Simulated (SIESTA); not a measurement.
# MgSe under changes of volume

One of the cells (26.301 Å³/atom); the others are scaled copies at fixed shape and fractional positions:

```
Se Mg
1.0
     4.22147    0.00000    0.00000
    -2.11073    3.65590    0.00000
     0.00000    0.00000    6.81672
Se Mg
2 2
Cartesian
  0.0000 2.4373 2.5678
  2.1107 1.2186 5.9761
  0.0000 2.4373 6.8052
  2.1107 1.2186 3.3969
```

The cell comes from a database or a generator and needn't be the stable form of this composition.

```yaml
Program: SIESTA 5.4.2
Functional: LDA
Potentials_or_basis: PseudoDojo 0.4 standard (LDA files)
Basis: DZP (energy shift 0.003 Ry; two zetas on semicore shells)
Grid_cutoff: 800 Ry
Energy_shift: 0.003 Ry
k_mesh: 7 × 7 × 4
Occupations: fermi-dirac, width 0.05 eV
Spin: no spin polarisation
```

| volume (Å³/atom) | energy over the lowest point (meV/atom) | pressure (GPa) | gap on the mesh (eV) | largest force (eV/Å) |
| --- | --- | --- | --- | --- |
| 24.723 | ? | ? | ? | ? |
| 25.249 | 2.81 | 1.4 | 2.59 | 0.002 |
| 25.775 | 0.00 | 0.3 | 2.50 | 0.001 |
| 26.301 | 0.65 | -0.7 | 2.41 | 0.002 |
| 26.827 | 4.38 | -1.6 | 2.33 | 0.003 |
| 27.353 | 10.84 | -2.4 | 2.25 | 0.004 |
| 27.879 | 19.74 | -3.0 | 2.17 | 0.005 |

Task: What does the run at 24.723 Å³/atom give?

Result: Energy over the lowest point 9.50 meV/atom; pressure 2.7 GPa; gap on the mesh 2.69 eV; largest force 0.003 eV/Å.

Worked out: A Birch-Murnaghan fit of order 3 (a polynomial in V^(-2/3)) to the other rows has its minimum at 25.93 Å³/atom with B0 = V·E''(V) = 50 GPa and B' = 4.8 at fixed shape and positions, which overstates the stiffness. It gives 9.51 meV/atom at 24.723 Å³/atom, against the run's 9.50, and -dE/dV = 2.7 GPa, against 2.7. A straight line through the other rows of the gap, of slope -4.23 eV per unit of ln V (its deformation potential), extrapolates to 2.68 eV, against the run's 2.69.

Energies are extrapolated to zero smearing.

Caveats: an odd mesh through Γ misses points on the zone boundary, where band edges often lie; the basis of atomic orbitals isn't converged, which shifts pressures, moduli and gaps. Spin-orbit coupling on Se is left out.

Time and hardware: 7 timed runs behind this (LDA single point; inputs of 4 atoms) took 27 to 34 s of wall time each (median 30 s), on one thread of Arm Neoverse V2. Launch command of the longest: `siesta < MgSe.fdf > MgSe.out 2>&1`. The hosts were shared with other jobs, which can slow a run.
